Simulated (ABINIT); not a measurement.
Crystal: AlPt.

```
Pt Al
1.0
     3.09155    0.00000    0.00000
     0.00000    3.09155    0.00000
     0.00000    0.00000    3.09155
Pt Al
1 1
Direct
  0.50000 0.50000 0.50000
  0.00000 0.00000 0.00000
```

Measurements of this composition are mostly on another form, of space group No. 198.

Base run:

| Property | Result |
| --- | --- |
| Program | ABINIT 10.8.3 (patched build) |
| Functional | PBE |
| Potentials or basis | JTH PAW PBE v2.0 |
| Cutoff | 517 eV |
| k mesh | 9 × 9 × 9 |
| Occupations | fermi-dirac, width 0.05 eV |
| Spin | no spin polarisation |

Its results: band gap on the k mesh none (metal or under the smearing width); pressure -0.6 GPa.

Question: The run is repeated on the same cell with these changes: functional from PBE to WC. What comes out?

Answer: Band gap on the k mesh none (metal or under the smearing width); pressure -4.7 GPa.

WC binds more tightly than PBE, so the same cell stands under less pressure.

Caveats: the PAW data sets were made with another functional, which shifts forces and pressure a little (some runs).

Wall time of the runs with 2 atoms in the input: PBE single point, 9.8 s; WC single point, 9.9 s. They ran on one thread of Intel Xeon 6975P-C (Granite Rapids). Launch command: `abinit run.abi > log 2>&1`. The times give a sense of scale, and aren't a controlled comparison. The hosts were shared with other jobs.
